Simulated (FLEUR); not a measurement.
Here is a FLEUR MaX-R8.1 (later development tree) calculation.

inp.xml

```xml
<?xml version="1.0" encoding="UTF-8" standalone="no"?>
<fleurInput fleurInputVersion="0.39">
   <comment>
      NbRu                                                                                                
   </comment>
   <calculationSetup>
      <cutoffs Kmax="4.14" Gmax="12.8" GmaxXC="12.8" numbands="0"/>
      <scfLoop itmax="80" minDistance="0.0001" maxIterBroyd="30" imix="Anderson" alpha="0.05" precondParam="0.0" spinf="2.0" sdNocoIR="T"/>
      <coreElectrons ctail="F" frcor="F" kcrel="0" coretail_lmax="0"/>
      <xcFunctional name="LibXC" relativisticCorrections="F">
         <LibXCName exchange="mgga_x_r2scan" correlation="mgga_c_r2scan"/>
         <AuxGGA exchange="117" correlation="130"/>
      </xcFunctional>
      <magnetism jspins="1"/>
      <soc l_soc="F" theta="0.0" phi="0.0" spav="F"/>
      <expertModes spex="0" secvar="F"/>
      <geometryOptimization l_f="F" forcealpha="1.0" forcemix="BFGS" epsdisp="0.00001" epsforce="0.00001"/>
      <ldaU l_linMix="F" mixParam="0.05" spinf="1.0"/>
   </calculationSetup>
   <cell>
      <bzIntegration valenceElectrons="29.0" mode="hist" fermiSmearingEnergy="0.00183747">
         <kPointListSelection listName="default-1"/>
         <!-- k-points included here -->
         <xi:include xmlns:xi="http://www.w3.org/2001/XInclude" href="kpts.xml"> </xi:include>
      </bzIntegration>
      <!-- symmetry operations included here -->
      <xi:include xmlns:xi="http://www.w3.org/2001/XInclude" href="sym.xml"> </xi:include>
      <bulkLattice scale="1.0">
         <bravaisMatrix>
            <row-1>    5.6691783737999994     0.0000000000000000     0.0000000000000000</row-1>
            <row-2>    0.0000000000000000     5.6691783737999994     0.0000000000000000</row-2>
            <row-3>    0.0000000000000000     0.0000000000000000     6.3872743011479995</row-3>
         </bravaisMatrix>
      </bulkLattice>
   </cell>
   <atomSpecies>
      <species name="Ruthenium (Ru)" element="Ru" atomicNumber="44">
         <mtSphere radius="2.37" gridPoints="783" logIncrement="0.016"/>
         <atomicCutoffs lmax="9" lnonsphr="9"/>
         <electronConfig flipSpins="F">
            <coreConfig>(1s1/2) (2s1/2) (2p1/2) (2p3/2) (3s1/2) (3p1/2) (3p3/2) (3d3/2) (3d5/2)</coreConfig>
            <valenceConfig>(4s1/2) (4p1/2) (4p3/2) (5s1/2) (4d3/2) (4d5/2)</valenceConfig>
            <stateOccupation state="(5s1/2)" spinUp="0.500000" spinDown="0.500000"/>
            <stateOccupation state="(4d3/2)" spinUp="1.400000" spinDown="1.400000"/>
            <stateOccupation state="(4d5/2)" spinUp="2.100000" spinDown="2.100000"/>
         </electronConfig>
         <energyParameters s="5" p="5" d="4" f="4"/>
         <lo type="SCLO" l="0" n="4" eDeriv="0"/>
         <lo type="SCLO" l="1" n="4" eDeriv="0"/>
         <lo type="SCLO" l="1" n="4" eDeriv="1"/>
         <lo type="SCLO" l="2" n="4" eDeriv="2"/>
         <lo type="SCLO" l="3" n="4" eDeriv="2"/>
      </species>
      <species name="Niobium (Nb)" element="Nb" atomicNumber="41">
         <mtSphere radius="2.37" gridPoints="783" logIncrement="0.016"/>
         <atomicCutoffs lmax="9" lnonsphr="9"/>
         <electronConfig flipSpins="F">
            <coreConfig>(1s1/2) (2s1/2) (2p1/2) (2p3/2) (3s1/2) (3p1/2) (3p3/2) (3d3/2) (3d5/2)</coreConfig>
            <valenceConfig>(4s1/2) (4p1/2) (4p3/2) (5s1/2) (4d3/2) (4d5/2)</valenceConfig>
            <stateOccupation state="(5s1/2)" spinUp="0.500000" spinDown="0.500000"/>
            <stateOccupation state="(4d3/2)" spinUp="0.800000" spinDown="0.800000"/>
            <stateOccupation state="(4d5/2)" spinUp="1.200000" spinDown="1.200000"/>
         </electronConfig>
         <energyParameters s="5" p="5" d="4" f="4"/>
         <lo type="SCLO" l="0" n="4" eDeriv="0"/>
         <lo type="SCLO" l="1" n="4" eDeriv="0"/>
         <lo type="SCLO" l="1" n="4" eDeriv="1"/>
         <lo type="SCLO" l="2" n="4" eDeriv="2"/>
         <lo type="SCLO" l="3" n="4" eDeriv="2"/>
      </species>
   </atomSpecies>
   <atomGroups>
      <atomGroup species="Ruthenium (Ru)">
         <relPos label="                   1">1.000/2.000 1.000/2.000 1.000/2.000</relPos>
         <force calculate="T" relaxXYZ="TTT"/>
      </atomGroup>
      <atomGroup species="Niobium (Nb)">
         <relPos label="                   2">.0000000000 .0000000000 .0000000000</relPos>
         <force calculate="T" relaxXYZ="TTT"/>
      </atomGroup>
   </atomGroups>
   <output dos="F" band="F" slice="F">
      <checks vchk="F" cdinf="F"/>
      <bandDOS minEnergy="-.5*Htr" maxEnergy="0.5*Htr" sigma="0.015" storeEVData="T"/>
      <vacuumDOS vacdos="F" integ="F" star="F" nstars="0" locx1="0.0" locy1="0.0" locx2="0.0" locy2="0.0" nstm="0" tworkf="0.0"/>
      <unfoldingBand unfoldBand="F" supercellX="1" supercellY="1" supercellZ="1"/>
      <plotting iplot="0" polar="F">
         <plot TwoD="T" vec1="  1.0  0.0  0.0" vec2="  0.0  1.0  0.0" vec3="  0.0  0.0  1.0" zero="  0.0  0.0  0.0" file="plot"/>
      </plotting>
      <chargeDensitySlicing numkpt="0" minEigenval="0.0" maxEigenval="0.0" nnne="0" pallst="F"/>
      <specialOutput eonly="F"/>
      <moessbauerParams electricFieldGradient="T" isomerShift="T" coreHyperfine="T" valenceHyperfine="T"/>
      <magneticCircularDichroism mcd="F" energyLo="-10.0" energyUp="0.0"/>
   </output>
  <!-- We include the file relax.xml here to enable relaxations (see documentation) -->
  <xi:include xmlns:xi="http://www.w3.org/2001/XInclude" href="relax.xml"> <xi:fallback/> </xi:include>
</fleurInput>
```

crystal.txt

```
NbRu
&input cartesian=F /
3.0000000000  0.0000000000  0.0000000000
0.0000000000  3.0000000000  0.0000000000
0.0000000000  0.0000000000  3.3800000000
1.8897261246
1.0 1.0 1.0

2
44 0.5000000000  0.5000000000  0.5000000000
41 0.0000000000  0.0000000000  0.0000000000

&kpt div1=9 div2=9 div3=8 gamma=T /
```

File inp.xml (bands):

```
<?xml version="1.0" encoding="UTF-8" standalone="no"?>
<fleurInput fleurInputVersion="0.39">
   <comment>
      NbRu                                                                                                
   </comment>
   <calculationSetup>
      <cutoffs Kmax="4.14" Gmax="12.8" GmaxXC="12.8" numbands="0"/>
      <scfLoop itmax="80" minDistance="0.0001" maxIterBroyd="30" imix="Anderson" alpha="0.05" precondParam="0.0" spinf="2.0" sdNocoIR="T"/>
      <coreElectrons ctail="F" frcor="F" kcrel="0" coretail_lmax="0"/>
      <xcFunctional name="LibXC" relativisticCorrections="F">
         <LibXCName exchange="mgga_x_r2scan" correlation="mgga_c_r2scan"/>
         <AuxGGA exchange="117" correlation="130"/>
      </xcFunctional>
      <magnetism jspins="1"/>
      <soc l_soc="F" theta="0.0" phi="0.0" spav="F"/>
      <expertModes spex="0" secvar="F"/>
      <geometryOptimization l_f="F" forcealpha="1.0" forcemix="BFGS" epsdisp="0.00001" epsforce="0.00001"/>
      <ldaU l_linMix="F" mixParam="0.05" spinf="1.0"/>
   </calculationSetup>
   <cell>
      <bzIntegration valenceElectrons="29.0" mode="hist" fermiSmearingEnergy="0.00183747">
         <kPointListSelection listName="path-1"/>
         <!-- k-points included here -->
         <xi:include xmlns:xi="http://www.w3.org/2001/XInclude" href="kpts.xml"> </xi:include>
      </bzIntegration>
      <!-- symmetry operations included here -->
      <xi:include xmlns:xi="http://www.w3.org/2001/XInclude" href="sym.xml"> </xi:include>
      <bulkLattice scale="1.0">
         <bravaisMatrix>
            <row-1>    5.6691783737999994     0.0000000000000000     0.0000000000000000</row-1>
            <row-2>    0.0000000000000000     5.6691783737999994     0.0000000000000000</row-2>
            <row-3>    0.0000000000000000     0.0000000000000000     6.3872743011479995</row-3>
         </bravaisMatrix>
      </bulkLattice>
   </cell>
   <atomSpecies>
      <species name="Ruthenium (Ru)" element="Ru" atomicNumber="44">
         <mtSphere radius="2.37" gridPoints="783" logIncrement="0.016"/>
         <atomicCutoffs lmax="9" lnonsphr="9"/>
         <electronConfig flipSpins="F">
            <coreConfig>(1s1/2) (2s1/2) (2p1/2) (2p3/2) (3s1/2) (3p1/2) (3p3/2) (3d3/2) (3d5/2)</coreConfig>
            <valenceConfig>(4s1/2) (4p1/2) (4p3/2) (5s1/2) (4d3/2) (4d5/2)</valenceConfig>
            <stateOccupation state="(5s1/2)" spinUp="0.500000" spinDown="0.500000"/>
            <stateOccupation state="(4d3/2)" spinUp="1.400000" spinDown="1.400000"/>
            <stateOccupation state="(4d5/2)" spinUp="2.100000" spinDown="2.100000"/>
         </electronConfig>
         <energyParameters s="5" p="5" d="4" f="4"/>
         <lo type="SCLO" l="0" n="4" eDeriv="0"/>
         <lo type="SCLO" l="1" n="4" eDeriv="0"/>
         <lo type="SCLO" l="1" n="4" eDeriv="1"/>
         <lo type="SCLO" l="2" n="4" eDeriv="2"/>
         <lo type="SCLO" l="3" n="4" eDeriv="2"/>
      </species>
      <species name="Niobium (Nb)" element="Nb" atomicNumber="41">
         <mtSphere radius="2.37" gridPoints="783" logIncrement="0.016"/>
         <atomicCutoffs lmax="9" lnonsphr="9"/>
         <electronConfig flipSpins="F">
            <coreConfig>(1s1/2) (2s1/2) (2p1/2) (2p3/2) (3s1/2) (3p1/2) (3p3/2) (3d3/2) (3d5/2)</coreConfig>
            <valenceConfig>(4s1/2) (4p1/2) (4p3/2) (5s1/2) (4d3/2) (4d5/2)</valenceConfig>
            <stateOccupation state="(5s1/2)" spinUp="0.500000" spinDown="0.500000"/>
            <stateOccupation state="(4d3/2)" spinUp="0.800000" spinDown="0.800000"/>
            <stateOccupation state="(4d5/2)" spinUp="1.200000" spinDown="1.200000"/>
         </electronConfig>
         <energyParameters s="5" p="5" d="4" f="4"/>
         <lo type="SCLO" l="0" n="4" eDeriv="0"/>
         <lo type="SCLO" l="1" n="4" eDeriv="0"/>
         <lo type="SCLO" l="1" n="4" eDeriv="1"/>
         <lo type="SCLO" l="2" n="4" eDeriv="2"/>
         <lo type="SCLO" l="3" n="4" eDeriv="2"/>
      </species>
   </atomSpecies>
   <atomGroups>
      <atomGroup species="Ruthenium (Ru)">
         <relPos label="                   1">1.000/2.000 1.000/2.000 1.000/2.000</relPos>
         <force calculate="T" relaxXYZ="TTT"/>
      </atomGroup>
      <atomGroup species="Niobium (Nb)">
         <relPos label="                   2">.0000000000 .0000000000 .0000000000</relPos>
         <force calculate="T" relaxXYZ="TTT"/>
      </atomGroup>
   </atomGroups>
   <output dos="F" band="T" slice="F">
      <checks vchk="F" cdinf="F"/>
      <bandDOS minEnergy="-.5*Htr" maxEnergy="0.5*Htr" sigma="0.015" storeEVData="T"/>
      <vacuumDOS vacdos="F" integ="F" star="F" nstars="0" locx1="0.0" locy1="0.0" locx2="0.0" locy2="0.0" nstm="0" tworkf="0.0"/>
      <unfoldingBand unfoldBand="F" supercellX="1" supercellY="1" supercellZ="1"/>
      <plotting iplot="0" polar="F">
         <plot TwoD="T" vec1="  1.0  0.0  0.0" vec2="  0.0  1.0  0.0" vec3="  0.0  0.0  1.0" zero="  0.0  0.0  0.0" file="plot"/>
      </plotting>
      <chargeDensitySlicing numkpt="0" minEigenval="0.0" maxEigenval="0.0" nnne="0" pallst="F"/>
      <specialOutput eonly="F"/>
      <moessbauerParams electricFieldGradient="T" isomerShift="T" coreHyperfine="T" valenceHyperfine="T"/>
      <magneticCircularDichroism mcd="F" energyLo="-10.0" energyUp="0.0"/>
   </output>
  <!-- We include the file relax.xml here to enable relaxations (see documentation) -->
  <xi:include xmlns:xi="http://www.w3.org/2001/XInclude" href="relax.xml"> <xi:fallback/> </xi:include>
</fleurInput>
```

Potentials or basis: all-electron, FLAPW.

Command:

```bash
$ inpgen -f crystal.txt -profile fastHighL
$ # inp.xml edited to the form shown
$ fleur_MPI
$ fleur_MPI   # second run, on inp.xml (bands)
```

(1) Estimate the band gap along the path.

Results:

(1) none (metal or under the smearing width).

Caveat: the meta-GGA is that of a development version, with a GGA for the radial functions and cores and without core tails.

Time and hardware: the r2SCAN band structure behind this (2 atoms in its input) took 71 s on one thread of Arm Neoverse V1. Command: `inpgen -f crystal.txt -profile fastHighL; fleur_MPI; fleur_MPI (bands)`. The host was shared with other jobs.
